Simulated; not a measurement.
**PdRh under changes of volume**

One of the cells (14.811 Å³/atom); the others are scaled copies at fixed shape and fractional positions:

```
Pd Rh
1.0
     1.37921    0.79629    4.49525
    -1.37921    0.79629    4.49525
     0.00000   -1.59258    4.49525
Pd Rh
1 1
Direct
  0.00000 0.00000 0.00000
  0.50000 0.50000 0.50000
```

The cell comes from a database or a generator and needn't be the stable form of this composition.

```yaml
Program: an electronic-structure code
Functional: PBEsol
Potentials_or_basis: built-in PAW
Cutoff: "420 eV (not typed: the program's choice for these potentials)"
k_mesh: 11 × 11 × 11
Occupations: fermi-dirac, width 0.05 eV
Spin: no spin polarisation
```

```csv
volume (Å³/atom),energy over the lowest point (meV/atom),pressure (GPa)
13.922,0.00,1.8
14.218,1.69,-3.3
14.515,12.23,-7.8
14.811,?,?
15.107,55.58,-15.1
15.403,86.53,-18.1
15.699,122.61,-20.7
```

Problem. What does the run at 14.811 Å³/atom give?

Solution. Energy over the lowest point 30.52 meV/atom; pressure -11.7 GPa.

Worked out: A Birch-Murnaghan fit of order 3 (a polynomial in V^(-2/3)) to the other rows has its minimum at 14.02 Å³/atom with B0 = V·E''(V) = 248 GPa and B' = 5.3 at fixed shape and positions, which overstates the stiffness. It gives 30.53 meV/atom at 14.811 Å³/atom, against the run's 30.52, and -dE/dV = -11.8 GPa, against -11.7.

Energies are extrapolated to zero smearing.

Caveats: the PAW data sets come from PBE, with cores solved anew for the run's functional, which leaves a small shift of forces and pressure.

Cost: 7 timed runs behind this (PBEsol single point; inputs of 2 atoms) needed 3.5 to 6.2 s of wall time each (median 5 s), on one thread of Intel Xeon at 2.3 GHz. Launch command: `dft run input.yaml --threads 1 --pin off --max-ram 3584MiB --backend cpu --events-out ev --progress --plain --runs-dir out`. The hosts were shared, so the times are rough. The program was a development build.
